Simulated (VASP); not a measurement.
# InGaP2 (R3m) in VASP: single point with PBE0

Aim: the single point of InGaP2 with PBE0.

Program: VASP 6.6.1. These are calculated values, not measurements. Logs are shortened: lines on timing, memory, paths and dates and some standing lists are left out, and cuts for length are marked.

## (1) The crystal as given

Symmetry: R3m, No. 160, trigonal system. The conventional cell has a = 4.055 Å, b = 4.055 Å, c = 19.903 Å, α = 90.00°, β = 90.00°, γ = 120.00°. Around In (site symmetry 3m) lie 4 P at 2.52 to 2.58 Å. Ga (site symmetry 3m) is surrounded by 4 P at 2.38 to 2.45 Å. Around P (site symmetry 3m) lie 3 Ga at 2.45 Å and 1 In at 2.58 Å. P (site symmetry 3m) is surrounded by 1 Ga at 2.38 Å and 3 In at 2.52 Å.

The cell comes from a database or a generator and needn't be the stable form of this composition.

## (2) Single point, PBE0

Input file POSCAR:

```
InGaP2
1.0
    2.0273717651      1.1705036343      6.6343427726
   -2.0273717651      1.1705036343      6.6343427726
    0.0000000000     -2.3410072687      6.6343427726
In Ga P
1 1 2
Direct
    0.4997530000      0.4997530000      0.4997530000
    0.9997810000      0.9997810000      0.9997810000
    0.3700420000      0.3700420000      0.3700420000
    0.8804250000      0.8804250000      0.8804250000
```

Input file INCAR.step1:

```
ALGO     = Normal         # electronic algorithm
EDIFF    = 1E-5           # SCF threshold, eV
ENCUT    = 460            # plane-wave cutoff, eV
GGA      = PE             # functional
ISIF     = 2              # what is computed and relaxed
ISMEAR   = 0              # smearing method
LASPH    = T              # aspherical terms in the spheres
LCHARG   = F              # write CHGCAR
LREAL    = F              # projectors in reciprocal space
LWAVE    = T              # write WAVECAR
NBANDS   = 26             # bands
NELM     = 100            # most SCF steps
NKRED    = 1            
PREC     = Accurate       # precision mode
SIGMA    = 0.01           # smearing width, eV
```

Input file INCAR.step2:

```
AEXX     = 0.25           # exact-exchange fraction
ALGO     = Normal         # electronic algorithm
EDIFF    = 1E-6           # SCF threshold, eV
ENCUT    = 460            # plane-wave cutoff, eV
GGA      = PE             # functional
ISIF     = 2              # what is computed and relaxed
ISMEAR   = 0              # smearing method
ISTART   = 1            
LASPH    = T              # aspherical terms in the spheres
LCHARG   = F              # write CHGCAR
LHFCALC  = T              # exact exchange
LREAL    = F              # projectors in reciprocal space
LWAVE    = F              # write WAVECAR
NBANDS   = 26             # bands
NELM     = 100            # most SCF steps
NKRED    = 1            
PREC     = Accurate       # precision mode
PRECFOCK = Fast         
SIGMA    = 0.01           # smearing width, eV
```

Input file KPOINTS:

```
k-points
0
Gamma
  2 2 2
```

Potentials or basis: VASP PAW PBE potentials, release 64 (In_d, Ga_d, P).

Launch:

```bash
> cat potpaw_PBE.64/In_d/POTCAR potpaw_PBE.64/Ga_d/POTCAR potpaw_PBE.64/P/POTCAR > POTCAR
> cp INCAR.step1 INCAR
> mpirun -np 1 vasp_std > vasp.out
> cp INCAR.step2 INCAR
> mpirun -np 1 vasp_std > vasp.out
```

OUTCAR:

```text
AEXX = 0.25
   EDIFF = 1E-6
   ENCUT = 460
   GGA = PE
   ISIF = 2
   ISMEAR = 0
   ISTART = 1
   LASPH = T
   LHFCALC = T
   LREAL = F
   NELM = 100
   NKRED = 1
   PREC = Accurate
   PRECFOCK = Fast

 Found      4 irreducible k-points:

 Following reciprocal coordinates:
            Coordinates               Weight
  0.000000  0.000000  0.000000      1.000000
  0.500000  0.000000  0.000000      3.000000
  0.500000  0.500000  0.000000      3.000000
  0.500000  0.500000  0.500000      1.000000
   k-points           NKPTS =      4   k-points in BZ     NKDIM =      8   number of bands    NBANDS=     26
   number of dos      NEDOS =    301   number of ions     NIONS =      4
   total plane-waves  NPLWV = 125000
   dimension x,y,z NGX =    50 NGY =   50 NGZ =   50
   dimension x,y,z NGXF=   100 NGYF=  100 NGZF=  100
   ions per type =               1   1   2
   NGX,Y,Z   is equivalent  to a cutoff of  11.82, 11.82, 11.82 a.u.
   NGXF,Y,Z  is equivalent  to a cutoff of  23.63, 23.63, 23.63 a.u.
 SYSTEM =  unknown system
   PREC   = accura    normal or accurate (medium, high low for compatibility)
   ISTART =      1    job   : 0-new  1-cont  2-samecut
   ICHARG =      0    charge: 1-file 2-atom 10-const
   ISPIN  =      1    spin polarized calculation?
   LNONCOLLINEAR =      F non collinear calculations
   LSORBIT =      F    spin-orbit coupling
   LASPH  =      T    aspherical Exc in radial PAW
   ENCUT  =  460.0 eV  33.81 Ry    5.81 a.u.  12.30 12.30 12.30*2*pi/ulx,y,z
   NELM   =    100;   NELMIN=  2; NELMDL=  0     # of ELM steps
   EDIFF  = 0.1E-05   stopping-criterion for ELM
   LREAL  =      F    real-space projection
   EDIFFG = 0.1E-04   stopping-criterion for IOM
   NSW    =      0    number of steps for IOM
   IBRION =     -1    ionic relax: 0-MD 1-quasi-New 2-CG
   NFREE  =      0    steps in history (QN), initial steepest desc. (CG)
   ISIF   =      2    stress and relaxation
   ISYM   =      3    0-nonsym 1-usesym 2-fastsym
   POTIM  = 0.5000    time-step for ionic-motion
   TEBEG  =    0.0;   TEEND  =   0.0 temperature during run
   PSTRESS=    0.0 pullay stress
   NELECT =      36.0000    total number of electrons
   NUPDOWN=      -1.0000    fix difference up-down
   EMIN   =  10.00;   EMAX   =-10.00  energy-range for DOS
   EFERMI =   0.00;   METHOD = LEGACY
   ISMEAR =     0;   SIGMA  =   0.01  broadening in eV -4-tet -1-fermi 0-gaus
   EFERMI_NEDOS =   21; number of points for ismear=-14 and -15
   IALGO  =     38    algorithm
   IMIX   =      1    mixing-type and parameters
     AMIX     =   0.40;   BMIX     =  1.00
     AMIX_MAG =   1.60;   BMIX_MAG =  1.00
  volume/ion in A,a.u.               =      23.62       159.36
  Fermi-wavevector in a.u.,A,eV,Ry     =   1.186927  2.242966 19.167819  1.408795
  Thomas-Fermi vector in A             =   2.323089
   LORBIT       =      0    0 simple, 1 ext, 2 COOP (PROOUT), +10 PAW based schemes
   GGA     = PE    functional components
   LHFCALC =     T    Hartree Fock is set to
   PRECFOCK=fast      Normal, Fast or Accurate (Low or Medium for compatibility)
   ENCUT4O =  -1.0   cutoff for four orbital integrals eV
   NKREDX  =     1    reduce k-point grid by
   NKREDY  =     1    reduce k-point grid by
   NKREDZ  =     1    reduce k-point grid by
   AEXX    =    0.2500 exact exchange contribution
   HFSCREEN=    0.0000 screening length (either q_TF or 0.3 A-1)
   HFSCREENC=   0.0000 screening length for correlation (either q_TF or 0.3 A-1)
   ENCUTFOCK=  -1.0 apply spherical cutoff to Coloumb kernel
   IVDW    =     0    specifies the selected vdW correction
   LEPSILON=     F    determine dielectric tensor
   LRPA    =     F    only Hartree local field effects (RPA)
 non-spin polarized calculation
 Gauss-broadening in eV      SIGMA  =   0.01
  energy-cutoff  :      460.00
  volume of cell :       94.46
 maximum number of plane-waves:      2123
 NGX is ok and might be reduce to    50
  NGX = 28; NGY = 28; NGZ = 28

 number of electron      36.0000003 magnetization

 Free energy of the ion-electron system (eV)
  ---------------------------------------------------
  ext. energy  EPLUGINS =         0.00000000
  ---------------------------------------------------
  free energy    TOTEN  =       -20.77945288 eV

  energy without entropy =      -20.77945288  energy(sigma->0) =      -20.77945288

 E-fermi :   3.9324     XC(G=0):  -7.3335

 val. band max:        3.8699915852   @ k =   0.0000   0.0000   0.0000
 cond. band min:       6.1801089536   @ k =   0.0000   0.0000   0.0000
 fundamental gap:      2.3101173684
 Fermi energy:         3.9323712759

 k-point     1 :       0.0000    0.0000    0.0000
  band No.  band energies     occupation
      1     -13.4568      2.00000
      2     -13.3985      2.00000
      3     -13.3985      2.00000
      4     -13.3440      2.00000
      5     -13.3440      2.00000
      6     -12.1631      2.00000
[... 18 lines left out ...]
     25      10.3694      0.00000
     26      13.2088      0.00000

 k-point     2 :       0.5000    0.0000    0.0000
  band No.  band energies     occupation
      1     -13.4469      2.00000
      2     -13.4191      2.00000
      3     -13.3838      2.00000
      4     -13.3511      2.00000
      5     -13.3334      2.00000
      6     -12.2514      2.00000
[... 18 lines left out ...]
     25      12.2186      0.00000
     26      12.5319      0.00000

 k-point     3 :       0.5000    0.5000    0.0000
  band No.  band energies     occupation
      1     -13.4475      2.00000
      2     -13.4200      2.00000
      3     -13.3841      2.00000
      4     -13.3513      2.00000
      5     -13.3335      2.00000
      6     -12.2501      2.00000
[... 18 lines left out ...]
     25      15.3521      0.00000
     26      15.6627      0.00000

 k-point     4 :       0.5000    0.5000    0.5000
  band No.  band energies     occupation
      1     -13.4564      2.00000
      2     -13.3982      2.00000
      3     -13.3982      2.00000
      4     -13.3438      2.00000
      5     -13.3438      2.00000
      6     -12.1651      2.00000
[... 18 lines left out ...]
     25      10.6595      0.00000
     26      12.0437      0.00000

------------------------ aborting loop because EDIFF is reached ----------------------------------------

  FORCE on cell =-STRESS in cart. coord.  units (eV):
  Direction    XX          YY          ZZ          XY          YZ          ZX
  --------------------------------------------------------------------------------------
  -------------------------------------------------------------------------------------
  Total        1.4273971      1.4273971     -2.9340959      0.0000000      0.0000000      0.0000000
  in kB       24.2102951     24.2102951    -49.7656370      0.0000000      0.0000000      0.0000000
  external PRESSURE =      -0.4483489 kB  Pullay stress =       0.0000000 kB

 VOLUME and BASIS-vectors are now :
 -----------------------------------------------------------------------------
  energy-cutoff  :      460.00
  volume of cell :       94.46
      direct lattice vectors                 reciprocal lattice vectors
     2.027371765  1.170503634  6.634342773     0.246624723  0.142388850  0.050243610
    -2.027371765  1.170503634  6.634342773    -0.246624723  0.142388850  0.050243610
     0.000000000 -2.341007269  6.634342773     0.000000000 -0.284777700  0.050243610

 POSITION                                       TOTAL-FORCE (eV/Angst)
 -----------------------------------------------------------------------------------
      0.00000     -0.00000      9.94660         0.000000      0.000000     -0.255991
      0.00000     -0.00000     19.89867         0.000000      0.000000     -0.282889
      0.00000     -0.00000      7.36496         0.000000     -0.000000      0.115103
      0.00000     -0.00000     17.52312         0.000000     -0.000000      0.423778
 -----------------------------------------------------------------------------------
    total drift:                                0.000019      0.000041     -0.000038

  FREE ENERGIE OF THE ION-ELECTRON SYSTEM (eV)
  ---------------------------------------------------
  free  energy   TOTEN  =       -20.7794528770 eV

  energy  without entropy=      -20.7794528770  energy(sigma->0) =      -20.77945288
```

OSZICAR.step1:

```text
N       E                     dE             d eps       ncg     rms          rms(c)
DAV:   1     0.254696094469E+03    0.25470E+03   -0.16308E+04   218   0.166E+03
DAV:   2     0.139914340649E+02   -0.24070E+03   -0.23206E+03   216   0.384E+02
DAV:   3    -0.152267321426E+02   -0.29218E+02   -0.28693E+02   276   0.128E+02
DAV:   4    -0.163329892842E+02   -0.11063E+01   -0.11020E+01   238   0.255E+01
DAV:   5    -0.163782315167E+02   -0.45242E-01   -0.45209E-01   288   0.496E+00    0.739E+00
DAV:   6    -0.154217947231E+02    0.95644E+00   -0.15967E+00   302   0.160E+01    0.443E+00
DAV:   7    -0.153640201968E+02    0.57775E-01   -0.72208E-01   312   0.443E+00    0.197E+00
DAV:   8    -0.153699958146E+02   -0.59756E-02   -0.85013E-02   258   0.326E+00    0.570E-01
DAV:   9    -0.153709440870E+02   -0.94827E-03   -0.12453E-02   280   0.162E+00    0.282E-01
DAV:  10    -0.153716848617E+02   -0.74077E-03   -0.16038E-03   244   0.265E-01    0.213E-01
DAV:  11    -0.153721616960E+02   -0.47683E-03   -0.11673E-03   240   0.179E-01    0.147E-01
DAV:  12    -0.153721655169E+02   -0.38208E-05   -0.13157E-04   226   0.921E-02    0.374E-02
DAV:  13    -0.153721674560E+02   -0.19391E-05   -0.75246E-06   190   0.195E-02
   1 F= -.15372167E+02 E0= -.15372167E+02  d E =-.143306E-14
```

Wall time 5.2 min (1 thread of Intel Xeon Platinum 8375C at 2.90GHz (Ice Lake), shared host); peak memory 0.33 GiB.

The run converged, but some of its settings lie outside the range that counts as converged, so its numbers aren't taken as properties of the crystal.

Results:

```yaml
Free_energy: -20.7795 eV
Pressure: 0.0 GPa
Largest_force: 0.424 eV/Å
Band_gap_on_the_k_mesh: 2.31 eV, direct
```

Caveat: the k mesh is coarse (spacing up to 0.91 Å⁻¹), so the values aren't converged, least of all with exact exchange; the PAW data sets were made with another functional, which shifts forces and pressure a little; spin-orbit coupling is left out, which moves the levels of the heavy elements.
